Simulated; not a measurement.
Input of a run:

input.yaml

```yaml
crystal:
  lattice:
    - [4.6964, 0.0, 0.0]
    - [0.2074845662, 4.8691813598, 0.0]
    - [0.7315390857, 0.1347758051, 5.7810405412]
  atoms:
    - { symbol: W, position: [0.9834, 0.267, 0.8255] }
    - { symbol: W, position: [0.0166, 0.733, 0.1745] }
    - { symbol: Cu, position: [0.5038, 0.2362, 0.3379] }
    - { symbol: Cu, position: [0.4962, 0.7638, 0.6621] }
    - { symbol: O, position: [0.2155, 0.0512, 0.0964] }
    - { symbol: O, position: [0.7845, 0.9488, 0.9036] }
    - { symbol: O, position: [0.2707, 0.0956, 0.6141] }
    - { symbol: O, position: [0.7293, 0.9044, 0.3859] }
    - { symbol: O, position: [0.7757, 0.4324, 0.1231] }
    - { symbol: O, position: [0.2243, 0.5676, 0.8769] }
    - { symbol: O, position: [0.7519, 0.4171, 0.6444] }
    - { symbol: O, position: [0.2481, 0.5829, 0.3556] }
hamiltonian:
  xc: pbesol
  pseudopotentials: { kind: paw }
kpoints:
  mp_grid: { grid: [5, 5, 4] }
  band_path:
    path:
      - [[0.0, 0.5, 0.0], [0.0, 0.0, 0.0], [0.0, 0.0, 0.5]]
      - [[0.0, 0.5, 0.5], [0.0, 0.0, 0.0], [0.5, 0.0, 0.0]]
      - [[0.5, 0.5, 0.0], [0.0, 0.0, 0.0], [0.5, 0.0, 0.5]]
      - [[0.5, 0.5, 0.5], [0.0, 0.0, 0.0]]
    npoints: 10
scf:
  occupations: { method: fermi_dirac, width: 0.05 }
  n_extra_bands: 30
output:
  forces: true
  stress: true
  eigenvalues: true
  fatbands: true
  write_density: true
  write_potential: true
  elf: true
  volumetric_format: npy
```

Potentials or basis: built-in PAW.

Launch:

```console
$ dft run input.yaml --threads 4 --pin off --max-ram 11264MiB --backend cpu --events-out ev --progress --plain --runs-dir out
```

Task: Estimate the pressure.

Result: -0.1 GPa.

Task: Estimate the band gap on the k mesh.

Result: None (metal or under the smearing width).

Task: Predict the largest force.

Result: 3.016 eV/Å.

Levels at the corners of the path, in eV from the Fermi level:
```tsv
point	band 53	band 54	band 55	band 56	band 57	band 58	band 59	band 60	band 61	band 62
X	-1.03	-0.87	-0.82	-0.29	-0.05	0.40	2.39	2.78	3.01	3.09
Γ	-1.02	-0.96	-0.86	-0.42	-0.34	0.06	2.53	2.81	3.04	3.32
Y	-1.00	-0.82	-0.49	-0.34	-0.16	0.27	2.27	2.75	3.11	3.40
L	-1.05	-0.79	-0.45	-0.35	0.16	0.33	2.54	2.59	3.00	3.21
Γ	-1.02	-0.96	-0.86	-0.42	-0.34	0.06	2.53	2.81	3.04	3.32
Z	-0.90	-0.87	-0.51	-0.50	-0.30	0.39	2.59	2.66	2.82	3.36
N	-0.82	-0.80	-0.55	-0.41	0.00	0.22	2.55	2.63	2.98	3.42
Γ	-1.02	-0.96	-0.86	-0.42	-0.34	0.06	2.53	2.81	3.04	3.32
M	-1.12	-0.91	-0.51	-0.50	-0.18	-0.17	2.55	2.59	3.14	3.45
R	-0.95	-0.90	-0.54	-0.54	-0.18	-0.17	2.65	2.66	3.05	3.30
Γ	-1.02	-0.96	-0.86	-0.42	-0.34	0.06	2.53	2.81	3.04	3.32
```

Caveat: the pressure holds a Pulay correction of +0.8 GPa for the finite cutoff; spin-orbit coupling is left out, which moves the levels of the heavy elements; the run has no spin polarisation; semilocal functionals often make such compounds metallic where correlation or magnetic order opens a gap, which also shifts bond lengths; the PAW data sets come from PBE, with cores solved anew for the run's functional, which leaves a small shift of forces and pressure; forces of over 1 eV/Å show positions far from the minimum, so gaps and moduli don't describe the material at rest.

The gap isn't set beside the measured one, since this odd mesh misses points on the zone boundary.

Cost: the PBEsol band structure behind this (12 atoms in its input) took 15 s (wall time) on 4 threads of Intel Xeon Platinum 8488C (Sapphire Rapids), with a peak memory of 1 GiB. The host was shared, so the time is rough. The program was a development build.
